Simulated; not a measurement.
The system is HgS.

```
CELL_PARAMETERS angstrom
0.00000 2.92585 2.92585
2.92585 0.00000 2.92585
2.92585 2.92585 0.00000
ATOMIC_POSITIONS crystal
Hg 0.00000 0.00000 0.00000
S 0.75000 0.75000 0.75000
```

Measurements of this composition are mostly on another form, of space group No. 152.

Program: an electronic-structure code. Alike in all runs: potentials or basis all-electron LAPW, scalar-relativistic; no spin polarisation; cell as given; k mesh 8 × 8 × 8; basis error allowed 0.001 eV/atom.

Question: Order these runs on this cell by their pressure, lowest first.
A. level r2SCAN; cutoff (eV) 249; smearing fermi-dirac 0.05 eV
B. level PBE; cutoff (eV) 249; smearing gaussian 0.012 eV
C. level RPBE; cutoff (eV) 248; smearing fermi-dirac 0.05 eV

Answer: A (2.5 GPa), B (4.3 GPa), C (6.5 GPa).

Time and hardware: 3 timed runs behind this (inputs of 2 atoms) needed 14 to 25 s of wall time each, on one thread of Arm Neoverse V2. The hosts were shared, and the program was a development build.
